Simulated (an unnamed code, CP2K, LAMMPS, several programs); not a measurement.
Energy against volume for an 8-atom cell of Cd4Te3Se (R3m) from a materials database, at fixed shape and fractional coordinates, computed by several methods (PBE and r2SCAN, where shown, with plane waves in the unnamed code); the cell shown is that of r2SCAN. With free coordinates or axes held, a curve is too stiff, and on another method's shape its minimum isn't the method's own volume. The symmetry is R3m (No. 160, trigonal); conventional cell a = 4.565 Å, c = 44.682 Å, 33.60 Å³ an atom. Around Cd lie 1 Se at 2.66 Å and 3 Te at 2.82 Å; around Cd lie 3 Se at 2.74 Å and 1 Te at 2.84 Å; around Cd lie 4 Te at 2.82–2.83 Å; around Te lie 4 Cd at 2.82–2.84 Å; around Te lie 4 Cd at 2.82–2.83 Å; around Se lie 4 Cd at 2.66–2.74 Å. The values are computed, spin-unpolarised, and not measurements. Energies count from each curve's lowest point; fits are third-order Birch-Murnaghan.

```cif
data_structure
_symmetry_space_group_name_H-M 'P 1'
_symmetry_Int_Tables_number 1
_cell_length_a 15.1253
_cell_length_b 15.1253
_cell_length_c 15.1253
_cell_angle_alpha 17.359
_cell_angle_beta 17.359
_cell_angle_gamma 17.359
_cell_volume 268.79
loop_
_atom_site_label
_atom_site_type_symbol
_atom_site_fract_x
_atom_site_fract_y
_atom_site_fract_z
_atom_site_occupancy
Cd1 Cd 0.99634 0.99634 0.99634 1
Cd2 Cd 0.25375 0.25375 0.25375 1
Cd3 Cd 0.50113 0.50113 0.50113 1
Cd4 Cd 0.74870 0.74870 0.74870 1
Te1 Te 0.19015 0.19015 0.19015 1
Te2 Te 0.43777 0.43777 0.43777 1
Te3 Te 0.68533 0.68533 0.68533 1
Se1 Se 0.93684 0.93684 0.93684 1
```

light PBE (260 eV, its own mesh), on the shape of the cell shown:
```tsv
V (Å³/atom)	E (meV/atom)
30.911	140.62
32.255	80.18
33.598	84.55
34.942	72.47
36.286	0.00
37.630	18.10
```
The points scatter about a smooth fit, as a low cutoff and a light mesh can make them, so no fit is quoted.

r2SCAN, on the shape of its own relaxed cell:
```tsv
V (Å³/atom)	E (meV/atom)
31.583	18.02
32.591	4.22
33.598	0.00
34.606	3.86
35.614	14.55
```
V₀ = 33.59 Å³ an atom and B₀ = 43 GPa.

CdTeSe.bop.table (LAMMPS), on the shape of its own relaxed cell:
```tsv
V (Å³/atom)	E (meV/atom)
30.375	15.69
31.344	3.87
32.314	0.00
33.283	3.47
34.253	13.20
```
V₀ = 32.32 Å³ an atom and B₀ = 39 GPa.

Question: PBE/SZV (CP2K), on the shape of the cell shown, gives
```tsv
V (Å³/atom)	E (meV/atom)
29.567	212.16
31.583	90.83
33.598	25.21
35.614	0.00
37.630	4.14
```
What equilibrium volume and bulk modulus follow?

Answer: V₀ = 36.27 Å³ an atom and B₀ = 38 GPa.

Question: PBE, on the shape of its own relaxed cell, gives
```csv
V (Å³/atom),E (meV/atom)
32.492,16.30
33.529,3.84
34.566,0.00
35.603,3.40
36.640,12.89
```
What equilibrium volume and bulk modulus follow?

Answer: V₀ = 34.57 Å³ an atom and B₀ = 37 GPa.

Wall-clock times with 8 atoms in the input, where recorded: PBE single point in the unnamed code (11 runs), 1.5 to 38 s each on 2 threads; r2SCAN single point in the unnamed code (5 runs), 65 to 72 s each on 2 threads. They ran on Arm Neoverse V2. Each time covers all that its run computed. The hosts were shared, so the times are rough. The unnamed code was a development build.
